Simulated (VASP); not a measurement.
# CaC2 under changes of volume

One of the cells (14.823 Å³/atom); the others are scaled copies at fixed shape and fractional positions:

```
CELL_PARAMETERS angstrom
-1.88121 1.88121 3.14134
1.88121 -1.88121 3.14134
1.88121 1.88121 -3.14134
ATOMIC_POSITIONS crystal
Ca 0.00000 0.00000 0.00000
C 0.40031 0.40031 0.00000
C 0.59969 0.59969 0.00000
```

The cell comes from a database or a generator and needn't be the stable form of this composition.

```yaml
Program: VASP 6.6.1
Functional: LDA
Potentials_or_basis: VASP PAW LDA potentials, release 64 (Ca_sv, C)
Cutoff: 520 eV
k_mesh: 8 × 8 × 8
Occupations: gaussian, width 0.02 eV
Spin: no spin polarisation
```

```tsv
volume (Å³/atom)	energy over the lowest point (meV/atom)	pressure (GPa)	gap on the mesh (eV)	largest force (eV/Å)
14.230	?	?	?	?
14.526	2.48	2.4	0.81	0.596
14.823	0.00	0.1	0.86	0.009
15.119	1.57	-2.0	0.91	0.543
15.416	6.83	-3.8	0.96	1.061
```

Task: What does the run at 14.230 Å³/atom give?

Result: Energy over the lowest point 9.44 meV/atom; pressure 5.0 GPa; gap on the mesh 0.76 eV; largest force 1.222 eV/Å.

Worked out: A Birch-Murnaghan fit of order 2 (a polynomial in V^(-2/3)) to the other rows has its minimum at 14.85 Å³/atom with B0 = V·E''(V) = 109 GPa at fixed shape and positions, which overstates the stiffness. It gives 9.43 meV/atom at 14.230 Å³/atom, against the run's 9.44, and -dE/dV = 5.1 GPa, against 5.0. A straight line through the other rows of the gap, of slope 2.52 eV per unit of ln V, extrapolates to 0.76 eV, against the run's 0.76.

Energies are extrapolated to zero smearing.

Caveats: the standard files for N, O and F lose accuracy on very short bonds (some runs); forces of over 1 eV/Å show positions far from the minimum, so gaps and moduli don't describe the material at rest (some runs).

A mesh can miss the band edges.

Time and hardware: 5 timed runs behind this (LDA equation of state; inputs of 3 atoms) needed 32 to 39 s of wall time each (median 33 s), on one MPI rank of Intel Xeon Platinum 8259CL (Skylake/Cascade Lake). Launch command: `mpirun -np 1 vasp_std > vasp.out`. The hosts were shared with other jobs, which can slow a run.
